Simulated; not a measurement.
Fe: strain and displacement

```xyz
1
Lattice="0.0000 1.9417 1.9651 1.4984 0.0000 1.9651 1.4984 1.9417 0.0000" Properties=species:S:1:pos:R:3 pbc="T T T"
Fe    0.0000    0.0000    0.0000
```

The cell is the one relaxed in the Materials Project (mp-1271068), not relaxed further here; entries there can be hypothetical.

Other magnetic orders may lie lower; this is the state that the run reached.

Theory: DFT, PBE, all-electron PAW with datasets made for the crystal, scalar-relativistic.

Settings: a Γ-centred 16×16×16 k mesh, Fermi–Dirac smearing of 0.05 eV, cutoff 320 eV (chosen by the program for this cell), spin-polarised from start moments Fe 3 μB.

The unchanged cell is at -0.62 GPa.

In a metal, stresses and small energies carry noise from the k mesh.

x, y and z are the Cartesian axes of the cell as listed; fractional coordinates follow a strain, and an engineering shear is twice the off-diagonal strain component.

One change gave: energy change +8 meV/atom; stress change (xx, yy, zz, yz, xz, xy) 0.76, 0.62, 0.53, 2.31, 2.47, 2.93 GPa, compression positive; moment 2.20 → 2.20 μB. Which change was it?
A. equal xy, yz and zx engineering shear strains of -3 %
B. equal xy, yz and zx engineering shear strains of +3 %
C. equal xy, yz and zx engineering shear strains of +2 %
D. equal xy, yz and zx engineering shear strains of -2 %
E. equal xy, yz and zx engineering shear strains of -1 %
F. equal xy, yz and zx engineering shear strains of +1 %

A. For equal xy, yz and zx engineering shear strains of -1 %: energy change under 1 meV/atom; stress change (xx, yy, zz, yz, xz, xy) 0.10, 0.08, 0.08, 0.81, 0.79, 0.94 GPa, compression positive; moment 2.20 → 2.20 μB. For equal xy, yz and zx engineering shear strains of +2 %: energy change +4 meV/atom; stress change (xx, yy, zz, yz, xz, xy) 0.37, 0.36, 0.36, -1.73, -1.74, -2.04 GPa, compression positive; moment 2.20 → 2.20 μB. For equal xy, yz and zx engineering shear strains of -2 %: energy change +4 meV/atom; stress change (xx, yy, zz, yz, xz, xy) 0.38, 0.29, 0.26, 1.60, 1.62, 1.94 GPa, compression positive; moment 2.20 → 2.20 μB. For equal xy, yz and zx engineering shear strains of +1 %: energy change under 1 meV/atom; stress change (xx, yy, zz, yz, xz, xy) 0.10, 0.10, 0.11, -0.87, -0.84, -1.00 GPa, compression positive; moment 2.20 → 2.20 μB. For equal xy, yz and zx engineering shear strains of +3 %: energy change +9 meV/atom; stress change (xx, yy, zz, yz, xz, xy) 0.70, 0.73, 0.71, -2.56, -2.75, -3.19 GPa, compression positive; moment 2.20 → 2.21 μB.

Cost: 7 timed runs behind this took 89 s to 2.4 min of wall time each (median 2 min), on one thread of various Arm Neoverse and Intel Xeon processors. Launch command: `dft run input.yaml --threads 1 --pin off --max-ram 3072MiB --backend cpu --events-out ev --progress --plain --runs-dir out`. The hosts were shared, so the times are rough. The program was a development build.
